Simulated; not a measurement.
The system is TaNi3.

```
Ta Ni
1.0
     0.00000    2.55115    3.70454
     2.54639    0.00000    3.70454
     2.54639    2.55115    0.00000
Ta Ni
1 3
Direct
  0.00000 0.00000 0.00000
  0.75000 0.75000 0.75000
  0.25000 0.25000 0.25000
  0.50000 0.50000 0.50000
```

The cell comes from a database or a generator and needn't be the stable form of this composition.

| Item | Value |
| --- | --- |
| Program | unnamed code |
| Task | single point |
| Functional | PBEsol |
| Potentials or basis | all-electron LAPW, scalar-relativistic |
| Cutoff | 322 eV (chosen from the basis error) |
| Basis error allowed | 0.001 eV/atom |
| k mesh | 8 × 8 × 8 |
| Occupations | fermi-dirac, width 0.05 eV |
| Spin | collinear spin, ferromagnetic start |
| Starting moments | [0.0, 1.0, 1.0, 1.0] μB |

On this cell: pressure -2.6 GPa; largest force under 0.003 eV/Å; net moment 0.00 μB per cell; band gap on the k mesh none (metal or under the smearing width).

The same run follows on a disturbed copy (atoms moved at random, drawn with an rms of 0.05 Å):

```
CELL_PARAMETERS angstrom
0.00000 2.55115 3.70454
2.54639 0.00000 3.70454
2.54639 2.55115 0.00000
ATOMIC_POSITIONS crystal
Ta 0.01490 0.99904 0.99054
Ni 0.75025 0.73841 0.75665
Ni 0.26629 0.24364 0.26004
Ni 0.49026 0.50059 0.50008
```

Problem. What changes?

Solution. The energy (extrapolated to zero smearing) moves by +16.3 meV/atom; pressure -1.8 GPa; largest force 0.702 eV/Å; net moment 0.00 μB per cell; band gap on the k mesh none (metal or under the smearing width).

Forces on the atoms (eV/Å):
```
Ta   0.310  0.002 -0.630
Ni   0.065  0.131  0.577
Ni  -0.284 -0.549 -0.229
Ni  -0.090  0.416  0.282
```

Stress tensor (GPa, compression positive):
```
-1.82 -0.26 -0.39
-0.26 -2.11 -0.01
-0.39 -0.01 -1.59
```

Caveats: the starting moments weren't kept.

Run times: of two timed runs behind this (PBEsol single point; inputs of 4 atoms), the shorter needed 71 s of wall time and the longer 7.5 min, on 4 threads of Arm Neoverse V2. Launch command: `dft run input.yaml --threads 4 --pin off --max-ram 12288MiB --backend cpu --events-out ev --progress --plain --runs-dir out`. The hosts were shared, and the program was a development build.
